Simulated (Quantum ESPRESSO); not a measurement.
# InTe (Fm-3m) in Quantum ESPRESSO: single point with PBE

Aim: the single point of InTe with PBE.

Everything below comes from runs of Quantum ESPRESSO 7.5. Logs are shortened: lines on timing, memory, paths and dates and some standing lists are left out, and cuts for length are marked.

### Step 1. The structure

The structure is cubic, space group Fm-3m (No. 225). The conventional cell has a = 6.160 Å, b = 6.160 Å, c = 6.160 Å, α = 90.00°, β = 90.00°, γ = 90.00°. Te (site symmetry m-3m) has 6 In at 3.08 Å as nearest neighbours. In (site symmetry m-3m) has 6 Te at 3.08 Å as nearest neighbours.

### Step 2. Single point, PBE

The input, run.py:

```python
import numpy as np
from ase.calculators.espresso import Espresso, EspressoProfile
from ase.io import read

atoms = read('POSCAR')

input_data = {
    'control': {'calculation': 'scf', 'prefix': 'pwscf', 'outdir': './tmp', 'tprnfor': True, 'tstress': True, 'disk_io': 'nowf'},
    'system': {'ecutwfc': 55.0, 'ecutrho': 440.0, 'nbnd': 16, 'occupations': 'smearing', 'smearing': 'fd', 'degauss': 0.00367493},
    'electrons': {'conv_thr': 4e-10, 'electron_maxstep': 120, 'mixing_beta': 0.5},
}
pseudopotentials = {'In': 'In.pbe-dn-rrkjus_psl.0.2.2.UPF', 'Te': 'Te_pbe_v1.uspp.F.UPF'}
profile = EspressoProfile(command='pw.x', pseudo_dir='pseudo')
dft = Espresso(profile=profile, input_data=input_data, pseudopotentials=pseudopotentials, kpts=(8, 8, 8), koffset=(0, 0, 0))
atoms.calc = dft

print(f'energy {atoms.get_potential_energy():.8f} eV')
print('forces (eV/A)')
print(np.round(atoms.get_forces(), 6))
print('stress (eV/A^3, Voigt)')
print(np.round(atoms.get_stress(), 8))
print(f'Fermi level {dft.get_fermi_level():.4f} eV')
```

The input, POSCAR:

```
InTe
1.0
    0.0000000000      3.0800000000      3.0800000000
    3.0800000000      0.0000000000      3.0800000000
    3.0800000000      3.0800000000      0.0000000000
Te In
1 1
Direct
    0.5000000000      0.5000000000      0.5000000000
    0.0000000000      0.0000000000      0.0000000000
```

Potentials or basis: SSSP 1.3 efficiency PBE.

The run is started by

```
$ OMP_NUM_THREADS=1 python run.py
```

Output:

```text
energy -2331.78050929 eV
forces (eV/A)
[[ 0.  0. -0.]
 [ 0.  0.  0.]]
stress (eV/A^3, Voigt)
[-0.01789214 -0.01789214 -0.01789214  0.         -0.          0.        ]
Fermi level 8.3244 eV
```

espresso.pwi:

```text
&CONTROL
   calculation      = 'scf'
   tstress          = .true.
   tprnfor          = .true.
   outdir           = './tmp'
   prefix           = 'pwscf'
   disk_io          = 'nowf'
   pseudo_dir       = 'pseudo'
/
&SYSTEM
   nbnd             = 16
   ecutwfc          = 55.0
   ecutrho          = 440.0
   occupations      = 'smearing'
   degauss          = 0.00367493
   smearing         = 'fd'
   ntyp             = 2
   nat              = 2
   ibrav            = 0
/
&ELECTRONS
   electron_maxstep = 120
   conv_thr         = 4e-10
   mixing_beta      = 0.5
/
&IONS
/
&CELL
/
&FCP
/
&RISM
/
ATOMIC_SPECIES
Te 127.6 Te_pbe_v1.uspp.F.UPF
In 114.818 In.pbe-dn-rrkjus_psl.0.2.2.UPF

K_POINTS automatic
8 8 8  0 0 0

CELL_PARAMETERS angstrom
0.00000000000000 3.08000000000000 3.08000000000000
3.08000000000000 0.00000000000000 3.08000000000000
3.08000000000000 3.08000000000000 0.00000000000000

ATOMIC_POSITIONS angstrom
Te 3.0800000000 3.0800000000 3.0800000000  
In 0.0000000000 0.0000000000 0.0000000000
```

espresso.pwo:

```text
This program is part of the open-source Quantum ESPRESSO suite
     for quantum simulation of materials; please cite
         "P. Giannozzi et al., J. Phys.:Condens. Matter 21 395502 (2009);
         "P. Giannozzi et al., J. Phys.:Condens. Matter 29 465901 (2017);
         "P. Giannozzi et al., J. Chem. Phys. 152 154105 (2020);
     in publications or presentations arising from this work. More details at

Warning: card &CELL ignored
Warning: card &FCP ignored
Warning: card &RISM ignored

     file In.pbe-dn-rrkjus_psl.0.2.2.UPF: wavefunction(s)  5S renormalized
     Message from routine setup:
     using ibrav=0 with symmetry is DISCOURAGED, use correct ibrav instead

     Subspace diagonalization in iterative solution of the eigenvalue problem:
     a serial algorithm will be used

     G-vector sticks info
     --------------------
     sticks:   dense  smooth     PW     G-vecs:    dense   smooth      PW
     Sum        2053    1039    313                61527    21883    3527

     Using Slab Decomposition

     bravais-lattice index     =            0
     lattice parameter (alat)  =       8.2312  a.u.
     unit-cell volume          =     394.3472 (a.u.)^3
     number of atoms/cell      =            2
     number of atomic types    =            2
     number of electrons       =        19.00
     number of Kohn-Sham states=           16
     kinetic-energy cutoff     =      55.0000  Ry
     charge density cutoff     =     440.0000  Ry
     scf convergence threshold =      4.0E-10
     mixing beta               =       0.5000
     number of iterations used =            8  plain     mixing
     Exchange-correlation= PBE
                           (   1   4   3   4   0   0   0)

     celldm(1)=   8.231227  celldm(2)=   0.000000  celldm(3)=   0.000000
     celldm(4)=   0.000000  celldm(5)=   0.000000  celldm(6)=   0.000000

     crystal axes: (cart. coord. in units of alat)
               a(1) = (   0.000000   0.707107   0.707107 )
               a(2) = (   0.707107   0.000000   0.707107 )
               a(3) = (   0.707107   0.707107   0.000000 )

     reciprocal axes: (cart. coord. in units 2 pi/alat)
               b(1) = ( -0.707107  0.707107  0.707107 )
               b(2) = (  0.707107 -0.707107  0.707107 )
               b(3) = (  0.707107  0.707107 -0.707107 )

     PseudoPot. # 1 for Te read from file:
     Te_pbe_v1.uspp.F.UPF
     Pseudo is Ultrasoft + core correction, Zval =  6.0
     Generated by new atomic code, or converted to UPF format
     Using radial grid of  891 points,  5 beta functions with:
                l(1) =   0
                l(2) =   0
                l(3) =   1
                l(4) =   1
                l(5) =   2
     Q(r) pseudized with  6 coefficients,  rinner =    1.800   1.800   1.800
                                                       1.800   1.800

     PseudoPot. # 2 for In read from file:
     In.pbe-dn-rrkjus_psl.0.2.2.UPF
     Pseudo is Ultrasoft + core correction, Zval = 13.0
     Generated using "atomic" code by A. Dal Corso  v.5.0.99 svn rev. 10869
     Using radial grid of 1241 points,  6 beta functions with:
                l(1) =   0
                l(2) =   0
                l(3) =   1
                l(4) =   1
                l(5) =   2
                l(6) =   2
     Q(r) pseudized with 0 coefficients

     atomic species   valence    mass     pseudopotential
     Te                6.00   127.60000     Te( 1.00)
     In               13.00   114.81800     In( 1.00)

     48 Sym. Ops., with inversion, found

   Cartesian axes

     site n.     atom                  positions (alat units)
         1        Te     tau(   1) = (   0.7071068   0.7071068   0.7071068  )
         2        In     tau(   2) = (   0.0000000   0.0000000   0.0000000  )

     number of k points=    29  Fermi-Dirac smearing, width (Ry)=  0.0037
                       cart. coord. in units 2pi/alat
        k(    1) = (   0.0000000   0.0000000   0.0000000), wk =   0.0039062
        k(    2) = (   0.0883883   0.0883883  -0.0883883), wk =   0.0312500
        k(    3) = (   0.1767767   0.1767767  -0.1767767), wk =   0.0312500
        k(    4) = (   0.2651650   0.2651650  -0.2651650), wk =   0.0312500
        k(    5) = (  -0.3535534  -0.3535534   0.3535534), wk =   0.0156250
        k(    6) = (   0.1767767   0.0000000   0.0000000), wk =   0.0234375
[... 21 lines left out ...]
        k(   28) = (  -0.7071068   0.1767767   0.0000000), wk =   0.0468750
        k(   29) = (  -0.7071068   0.3535534   0.0000000), wk =   0.0234375

     Dense  grid:    61527 G-vectors     FFT dimensions: (  60,  60,  60)

     Smooth grid:    21883 G-vectors     FFT dimensions: (  40,  40,  40)

     Initial potential from superposition of free atoms

     starting charge      18.9961, renormalised to      19.0000
     Starting wfcs are   13 randomized atomic wfcs +    3 random wfcs

     Self-consistent Calculation

     iteration #  1     ecut=    55.00 Ry     beta= 0.50
     Davidson diagonalization with overlap
     ethr =  1.00E-02,  avg # of iterations =  5.6

     Threshold (ethr) on eigenvalues was too large:
     Diagonalizing with lowered threshold

     Davidson diagonalization with overlap
     ethr =  1.02E-04,  avg # of iterations =  5.9

     total energy              =    -171.37773596 Ry
     estimated scf accuracy    <       0.01914348 Ry

     iteration #  2     ecut=    55.00 Ry     beta= 0.50
     Davidson diagonalization with overlap
     ethr =  1.01E-04,  avg # of iterations =  2.0

     total energy              =    -171.38229751 Ry
     estimated scf accuracy    <       0.00134087 Ry

     iteration #  3     ecut=    55.00 Ry     beta= 0.50
     Davidson diagonalization with overlap
     c_bands:  1 eigenvalues not converged
     ethr =  7.06E-06,  avg # of iterations =  6.0

     total energy              =    -171.38266413 Ry
     estimated scf accuracy    <       0.00034264 Ry

     iteration #  4     ecut=    55.00 Ry     beta= 0.50
     Davidson diagonalization with overlap
     c_bands:  1 eigenvalues not converged
     ethr =  1.80E-06,  avg # of iterations =  4.1

     total energy              =    -171.38271068 Ry
     estimated scf accuracy    <       0.00000731 Ry

     iteration #  5     ecut=    55.00 Ry     beta= 0.50
     Davidson diagonalization with overlap
     ethr =  3.85E-08,  avg # of iterations =  4.8

     total energy              =    -171.38272096 Ry
     estimated scf accuracy    <       0.00000071 Ry

     iteration #  6     ecut=    55.00 Ry     beta= 0.50
     Davidson diagonalization with overlap
     ethr =  3.76E-09,  avg # of iterations =  3.4

     total energy              =    -171.38272130 Ry
     estimated scf accuracy    <       0.00000007 Ry

     iteration #  7     ecut=    55.00 Ry     beta= 0.50
     Davidson diagonalization with overlap
     ethr =  3.69E-10,  avg # of iterations =  3.7

     total energy              =    -171.38272134 Ry
     estimated scf accuracy    <          4.6E-09 Ry

     iteration #  8     ecut=    55.00 Ry     beta= 0.50
     Davidson diagonalization with overlap
     ethr =  2.43E-11,  avg # of iterations =  4.1

     total energy              =    -171.38272135 Ry
     estimated scf accuracy    <          6.6E-10 Ry

     iteration #  9     ecut=    55.00 Ry     beta= 0.50
     Davidson diagonalization with overlap
     ethr =  3.50E-12,  avg # of iterations =  2.6

     End of self-consistent calculation

          k = 0.0000 0.0000 0.0000 (  2733 PWs)   bands (ev):

    -6.5124  -6.5124  -6.4867  -6.4867  -6.4867  -4.3966   6.0143   6.6093
     6.6093   6.6093  13.7239  13.7239  13.7239  13.7315  13.7315  13.7315

          k = 0.0884 0.0884-0.0884 (  2710 PWs)   bands (ev):

    -6.5159  -6.5159  -6.4866  -6.4832  -6.4832  -4.2677   4.6000   6.6265
     6.6265   7.8342  12.5611  12.6984  12.6984  14.0191  14.1538  14.1538

          k = 0.1768 0.1768-0.1768 (  2716 PWs)   bands (ev):

    -6.5259  -6.5259  -6.4867  -6.4733  -6.4733  -3.9119   3.0057   6.6896
     6.6896   8.8148  11.4062  11.4062  11.4551  14.4018  15.1151  15.1151

          k = 0.2652 0.2652-0.2652 (  2725 PWs)   bands (ev):

    -6.5366  -6.5366  -6.4873  -6.4626  -6.4626  -3.4591   1.7536   6.7923
     6.7923   9.2329  10.4796  10.4796  10.7010  15.7005  16.5979  16.5979

          k =-0.3536-0.3536 0.3536 (  2764 PWs)   bands (ev):

    -6.5411  -6.5411  -6.4876  -6.4581  -6.4581  -3.2227   1.2423   6.8511
     6.8511   9.3408  10.1352  10.1352  10.4194  17.1113  18.0076  18.0077

          k = 0.1768 0.0000 0.0000 (  2721 PWs)   bands (ev):

    -6.5268  -6.5097  -6.4894  -6.4810  -6.4810  -4.2201   4.6074   6.3095
     6.3095   8.3615  11.4250  12.8467  13.3664  13.3664  15.0811  15.0811
[... 96 lines left out ...]
          k =-0.0884-0.4419 0.6187 (  2716 PWs)   bands (ev):

    -6.6421  -6.5168  -6.4861  -6.4644  -6.4474  -2.7189   2.3501   3.9279
     4.6862   7.8199  11.4080  12.8034  14.4011  15.3005  16.8402  19.5032

          k = 0.0000-0.3536 0.5303 (  2709 PWs)   bands (ev):

    -6.6204  -6.5240  -6.4757  -6.4739  -6.4511  -2.8169   2.1662   3.9999
     5.1426   8.4753  10.5782  13.3536  13.5568  15.6947  16.0360  18.4019

          k =-0.7071 0.1768 0.0000 (  2720 PWs)   bands (ev):

    -6.6757  -6.5044  -6.4970  -6.4537  -6.4439  -2.6159   3.1749   3.1871
     4.5538   6.6940  11.7163  13.0802  15.4847  15.5828  18.1408  19.7633

          k =-0.7071 0.3536 0.0000 (  2720 PWs)   bands (ev):

    -6.6492  -6.5184  -6.4761  -6.4761  -6.4439  -2.6228   2.7187   3.7874
     3.7874   8.5523  10.8156  13.5354  13.5354  16.5180  16.5180  20.2340

     the Fermi energy is     8.3244 ev

!    total energy              =    -171.38272135 Ry
     estimated scf accuracy    <          2.0E-10 Ry
     smearing contrib. (-TS)   =      -0.00080525 Ry
     internal energy E=F+TS    =    -171.38191610 Ry

     The total energy is F=E-TS. E is the sum of the following terms:
     one-electron contribution =     -56.00246217 Ry
     hartree contribution      =      42.08248348 Ry
     xc contribution           =     -62.11596830 Ry
     ewald contribution        =     -95.34596911 Ry

     convergence has been achieved in   9 iterations

     Forces acting on atoms (cartesian axes, Ry/au):

     atom    1 type  1   force =     0.00000000    0.00000000   -0.00000000
     atom    2 type  2   force =     0.00000000    0.00000000    0.00000000

     Total force =     0.000000     Total SCF correction =     0.000000

     Computing stress (Cartesian axis) and pressure

          total   stress  (Ry/bohr**3)                   (kbar)     P=       28.67
   0.00019487  -0.00000000   0.00000000           28.67       -0.00        0.00
  -0.00000000   0.00019487  -0.00000000           -0.00       28.67       -0.00
   0.00000000  -0.00000000   0.00019487            0.00       -0.00       28.67

=------------------------------------------------------------------------------=
   JOB DONE.
=------------------------------------------------------------------------------=
```

It took 39 s on 1 thread of Intel Xeon Platinum 8375C at 2.90GHz (Ice Lake), shared host; peak memory 0.29 GiB.

Results:

* Free energy: -2331.7807 eV
* Pressure: 2.9 GPa
* Band gap on the k mesh: none (metal or under the smearing width)

### Step 3. The reference run

An earlier run on the cell as given: functional PBE; potentials or basis SSSP 1.3 efficiency PBE; cutoff 748 eV; density cutoff 5987 eV; k mesh 8 × 8 × 8; occupations fermi-dirac, width 0.05 eV; no spin polarisation.

* Pressure: 2.9 GPa
* Band gap on the k mesh: none (metal or under the smearing width)
